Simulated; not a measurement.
Starting structure, 1 RuO4 a cell, tilted, over a bridge Si-C site (SiC, F-43m (No. 216), (1 1 0) face):

```xyz
45
Lattice="6.1939 0.0000 0.0000 0.0000 8.7595 0.0000 0.0000 0.0000 26.4426" Properties=species:S:1:pos:R:3 pbc="T T T"
Si    1.5485    6.5696    8.0000
Si    1.5485    2.1899    8.0000
Si    4.6454    6.5696    8.0000
Si    4.6454    2.1899    8.0000
C     3.0969    1.0949    8.0000
C     3.0969    5.4747    8.0000
C     0.0000    1.0949    8.0000
C     0.0000    5.4747    8.0000
Si    3.0969    4.3797    9.5485
Si    3.0969    0.0000    9.5485
Si    0.0000    4.3797    9.5485
Si    0.0000    0.0000    9.5485
C     4.6454    7.6645    9.5485
C     4.6454    3.2848    9.5485
C     1.5485    7.6645    9.5485
C     1.5485    3.2848    9.5485
Si    4.6454    2.1526   11.0782
Si    4.6454    6.5323   11.0782
Si    1.5485    2.1526   11.0782
Si    1.5485    6.5323   11.0782
C     0.0000    5.4476   11.1090
C     0.0000    1.0679   11.1090
C     3.0969    5.4476   11.1090
C     3.0969    1.0679   11.1090
Si    0.0000   -0.0153   12.7007
Si    0.0000    4.3644   12.7007
Si    3.0969   -0.0153   12.7007
Si    3.0969    4.3644   12.7007
C     1.5485    3.2922   12.6534
C     1.5485    7.6720   12.6534
C     4.6454    3.2922   12.6534
C     4.6454    7.6720   12.6534
Si    1.5485    6.3317   13.9400
Si    1.5485    1.9520   13.9400
Si    4.6454    6.3317   13.9400
Si    4.6454    1.9520   13.9400
C     3.0969    1.1036   14.1934
C     3.0969    5.4833   14.1934
C     0.0000    1.1036   14.1934
C     0.0000    5.4833   14.1934
Ru    2.7037    1.2931   17.8506
O     3.8712    1.5278   16.6234
O     2.5452    2.7273   18.7683
O     3.1996    0.0145   18.8721
O     1.1988    0.9028   17.1386
```

Theory: DFT PBE, scalar-relativistic, plane waves, PAW. Settings: cutoff 420 eV, Γ-centred mesh 3×2×1 on the computed 45-atom cell, Gaussian smearing of 0.05 eV; no spin polarisation. A dipole correction removes the field between periodic images along c.

Atoms 1, 2, 3, 4, 5, 6, 7, 8, 9, 10, 11, 12, 13, 14, 15, 16 (counted from 1) are held. The cell is fixed. Force threshold 0.04 eV/Å.

(1) Where does it end?

The end is the local minimum or symmetric point that this start leads to. The slab is only 6.2 Å thick, so the energy isn't converged with thickness.

Spin polarisation was left out, and a magnetic state may lie lower.

Results:

(1) The energy falls by 3.345 eV in 25 steps, to:

```yaml
crystal:
  lattice:
    - [6.19387, 0.00000, 0.00000]
    - [0.00000, 8.75946, 0.00000]
    - [0.00000, 0.00000, 26.44257]
  atoms:
    - { symbol: Si, position: [0.25000, 0.75000, 0.30254] }
    - { symbol: Si, position: [0.25000, 0.25000, 0.30254] }
    - { symbol: Si, position: [0.75000, 0.75000, 0.30254] }
    - { symbol: Si, position: [0.75000, 0.25000, 0.30254] }
    - { symbol: C, position: [0.50000, 0.12500, 0.30254] }
    - { symbol: C, position: [0.50000, 0.62500, 0.30254] }
    - { symbol: C, position: [0.00000, 0.12500, 0.30254] }
    - { symbol: C, position: [0.00000, 0.62500, 0.30254] }
    - { symbol: Si, position: [0.50000, 0.50000, 0.36110] }
    - { symbol: Si, position: [0.50000, 0.00000, 0.36110] }
    - { symbol: Si, position: [0.00000, 0.50000, 0.36110] }
    - { symbol: Si, position: [0.00000, 0.00000, 0.36110] }
    - { symbol: C, position: [0.75000, 0.87500, 0.36110] }
    - { symbol: C, position: [0.75000, 0.37500, 0.36110] }
    - { symbol: C, position: [0.25000, 0.87500, 0.36110] }
    - { symbol: C, position: [0.25000, 0.37500, 0.36110] }
    - { symbol: Si, position: [0.75009, 0.24821, 0.42044] }
    - { symbol: Si, position: [0.75094, 0.74447, 0.41871] }
    - { symbol: Si, position: [0.24993, 0.24822, 0.42046] }
    - { symbol: Si, position: [0.24907, 0.74446, 0.41871] }
    - { symbol: C, position: [0.00000, 0.62076, 0.41981] }
    - { symbol: C, position: [0.00002, 0.12492, 0.41926] }
    - { symbol: C, position: [0.50000, 0.62203, 0.41965] }
    - { symbol: C, position: [0.50001, 0.12481, 0.41896] }
    - { symbol: Si, position: [0.00006, 0.00193, 0.47931] }
    - { symbol: Si, position: [0.99998, 0.49479, 0.48064] }
    - { symbol: Si, position: [0.50003, 0.99702, 0.47778] }
    - { symbol: Si, position: [0.50000, 0.49552, 0.47989] }
    - { symbol: C, position: [0.25053, 0.37359, 0.47936] }
    - { symbol: C, position: [0.24855, 0.87748, 0.47674] }
    - { symbol: C, position: [0.74945, 0.37352, 0.47934] }
    - { symbol: C, position: [0.75151, 0.87752, 0.47675] }
    - { symbol: Si, position: [0.24911, 0.72763, 0.52587] }
    - { symbol: Si, position: [0.25418, 0.23843, 0.53838] }
    - { symbol: Si, position: [0.75087, 0.72763, 0.52587] }
    - { symbol: Si, position: [0.74582, 0.23837, 0.53831] }
    - { symbol: C, position: [0.50001, 0.12673, 0.53033] }
    - { symbol: C, position: [0.49999, 0.63254, 0.53370] }
    - { symbol: C, position: [0.00004, 0.13226, 0.53321] }
    - { symbol: C, position: [0.99998, 0.63127, 0.53473] }
    - { symbol: Ru, position: [0.50040, 0.38064, 0.63704] }
    - { symbol: O, position: [0.73379, 0.33562, 0.59285] }
    - { symbol: O, position: [0.50117, 0.57056, 0.64801] }
    - { symbol: O, position: [0.50022, 0.24412, 0.68192] }
    - { symbol: O, position: [0.26660, 0.33571, 0.59291] }
```

Cost: 1 run of about 37 core-minutes, on Intel Xeon Platinum 8375C (Ice Lake) (shared hosts).